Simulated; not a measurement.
All numbers below come from an electronic-structure code, DFT PBE, scalar-relativistic, plane waves, PAW. Settings: cutoff 420 eV, Γ-centred meshes spaced at most about 0.3 Å⁻¹, and about 0.25 Å⁻¹ or finer for metals (2π included), Gaussian smearing. No spin polarisation.

Temperature and zero-point effects are left out.

Two forms of ZrC were relaxed alike.

1.

```cif
data_structure
_symmetry_space_group_name_H-M 'F-43m'
_symmetry_Int_Tables_number 216
_cell_length_a 5.0910
_cell_length_b 5.0910
_cell_length_c 5.0910
_cell_angle_alpha 90.000
_cell_angle_beta 90.000
_cell_angle_gamma 90.000
_cell_volume 131.95
loop_
_atom_site_label
_atom_site_type_symbol
_atom_site_symmetry_multiplicity
_atom_site_Wyckoff_symbol
_atom_site_fract_x
_atom_site_fract_y
_atom_site_fract_z
_atom_site_occupancy
Zr1 Zr 4 b 0.50000 0.00000 0.00000 1
C1 C 4 c 0.25000 0.25000 0.25000 1
```

2.

```cif
data_structure
_symmetry_space_group_name_H-M 'P6_3/mmc'
_symmetry_Int_Tables_number 194
_cell_length_a 3.3758
_cell_length_b 3.3758
_cell_length_c 5.2823
_cell_angle_alpha 90.000
_cell_angle_beta 90.000
_cell_angle_gamma 120.000
_cell_volume 52.13
loop_
_atom_site_label
_atom_site_type_symbol
_atom_site_symmetry_multiplicity
_atom_site_Wyckoff_symbol
_atom_site_fract_x
_atom_site_fract_y
_atom_site_fract_z
_atom_site_occupancy
Zr1 Zr 2 c 0.33333 0.66667 0.25000 1
C1 C 2 a 0.00000 0.00000 0.00000 1
```

Question: Which is lower in energy, and by how much?

Answer: Cell 2 is lower, by 0.45 eV/atom. Cell 1 has the zinc blende type, space group F-43m (No. 216), 16.5 Å³/atom and a gap of 0.49 eV on its mesh; cell 2 has the anti-nickel arsenide type, space group P6_3/mmc (No. 194), 13.0 Å³/atom and no gap. Counting C atoms around Zr (those within 1.25 times the shortest such distance or 1.15 times the sum of covalent radii), cell 1 has Zr 4 and cell 2 has Zr 6. The denser one is the lower, and pressure would at first widen the difference. Origin: cell 1, invented; cell 2, reached from a Materials Project cell. Shaken at random and relaxed again, cell 1 came back. The lowest form computed isn't among them: it has the rock salt type, space group Fm-3m (No. 225), 13.1 Å³/atom, is reached from a cell as deposited in COD and lies 168 meV/atom below the best shown.

Kohn–Sham gaps at this level usually fall short of measured ones. Cells without such a test can be saddle points. Some types were kept out of the candidates beforehand, so the set may lack a known form.
